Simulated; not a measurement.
Runs of the program on InAs. It takes space group P6_3mc (No. 186, hexagonal). The conventional cell has a = 4.311 Å, b = 4.311 Å, c = 7.089 Å, α = 90.00°, β = 90.00°, γ = 120.00°. In (site symmetry 3m) has 4 As at 2.64 to 2.65 Å as nearest neighbours. Around As (site symmetry 3m) lie 4 In at 2.64 to 2.65 Å. Measurements of this composition are mostly on another form, of space group No. 216.

| task | level | potentials or basis | cell | k mesh | cutoff (eV) | atoms under strain | points for each segment of the path | mesh quality | gap on the mesh (eV) | pressure (GPa) | V0 of scaled cells (Å³/atom) | B0 (GPa) | largest force (eV/Å) |
| --- | --- | --- | --- | --- | --- | --- | --- | --- | --- | --- | --- | --- | --- |
| single point | PBE | built-in PAW | as given | 4 × 4 × 2 | 420 | - | - | coarse | none | 2.3 | - | - | 0.06 |
| elastic constants | LDA | built-in PAW | as given | 6 × 6 × 3 | 420 | relaxed | - | not flagged | none | -2.2 | - | - | - |
| equation of state | RPBE+D4 | built-in PAW | as given | 7 × 7 × 4 | 420 | - | - | not flagged | - | - | 28.43 | 53 | - |
| band structure | PBE | built-in PAW | as given | 7 × 7 × 4 | 420 | - | 14 | not flagged | none | 2.0 | - | - | 0.01 |
| band structure | rPW86-PBE | built-in PAW | as given | 7 × 7 × 4 | 420 | - | 14 | not flagged | none | (a) | - | - | 0.02 |
| band structure | PBE | SPMS NC | as given | 7 × 7 × 4 | 816 | - | 14 | not flagged | none | 2.1 | - | - | 0.01 |
| relaxation of cell and atoms | r2SCAN | built-in PAW | relaxed | 7 × 7 × 4 | 500 | - | - | not flagged | - | 0.0 | - | - | - |
| equation of state | PBEsol | built-in PAW | as given | 7 × 7 × 4 | 420 | - | - | not flagged | - | - | (b) | 55 | - |

Alike in all rows: no spin polarisation; smearing fermi-dirac 0.05 eV.

Estimate the missing entries.

(a) 4.5; (b) 28.19.

Caveats: some runs use coarse meshes; this crystal is a semiconductor, whose small gap the functional closes, so the metal is an error of the method (some runs); the PAW data sets come from PBE, with cores solved anew for the run's functional, which leaves a small shift of forces and pressure (some runs); spin-orbit coupling is left out, which moves the levels of the heavy elements (some runs); the cell was scaled at fixed shape and fractional positions, which overstates the stiffness of a crystal with free parameters, most of all of layers and chains (some runs); elastic constants of metals need much finer meshes, so these are rough (some runs); the potentials were made for another functional, which shifts forces and pressure (some runs); the plane-wave basis is chosen anew once the cell has moved, so the energies of steps on either side of that aren't comparable (some runs).

A k mesh can miss the band edges, and the runs leave out spin-orbit coupling on As, In.

A gap of «none» marks a metal or a gap under the smearing width.

Wall-clock times with 4 atoms in the input: PBE single point, 3.8 s; PBE band structure (2 runs), 29 to 58 s each; rPW86-PBE band structure, 45 s; r2SCAN cell relaxation, 70 s; RPBE+D4 equation of state, 1.7 min; PBEsol equation of state, 1.8 min; LDA elastic-constant run, 5.5 min. They ran on 2 threads of Intel Xeon at 2.5 GHz (Skylake/Cascade Lake). Launch command of the longest: `dft run input.yaml --threads 2 --pin off --max-ram 5120MiB --backend cpu --events-out ev --progress --plain --runs-dir out`. This isn't a like-for-like benchmark. The hosts were shared, and the program was a development build.
